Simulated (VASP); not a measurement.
Runs of VASP 6.6.1 on Os4Ru3. The cell holds a slab with vacuum, 7 atoms: a = 2.727 Å, b = 2.727 Å, c = 27.901 Å, α = 90.00°, β = 90.00°, γ = 120.00°. 

```csv
level,potentials or basis,gap on the mesh (eV),largest force (eV/Å),work function (eV)
RPBE,"VASP PAW PBE potentials, release 64 (Os, Ru_pv)",none,0.81,5.26
revPBE,"VASP PAW PBE potentials, release 64 (Os, Ru_pv)",none,0.81,(b)
PBEsol,"VASP PAW PBE potentials, release 64 (Os, Ru_pv)",none,1.09,(a)
BLYP,"VASP PAW PBE potentials, release 64 (Os, Ru_pv)",none,0.82,5.07
PW91,"VASP PAW PBE potentials, release 64 (Os, Ru_pv)",none,0.82,5.46
LDA,"VASP PAW LDA potentials, release 64 (Os, Ru_pv)",none,1.32,5.75
```

Alike in all rows: task work function; no spin polarisation; cell as given; k mesh 8 × 8 × 1; cutoff (eV) 520; smearing fermi-dirac 0.05 eV.

Q: Fill in the values left out.

A: (a) 5.53; (b) 5.28.

Caveats: the PAW data sets were made with another functional, which shifts forces and pressure a little (some runs).

A k mesh can miss the band edges, and the runs leave out spin-orbit coupling on Os, Ru.

A gap of «none» marks a metal or a gap under the smearing width.

Runs at the PBE level aren't shown here.

Timing: 6 timed runs behind this took 1.8 to 3.4 min of wall time each (median 1.9 min), on one MPI rank of AMD EPYC 9R45 (Zen 5). Launch command: `mpirun -np 1 vasp_std > vasp.out`. The hosts were shared, so the times are rough.
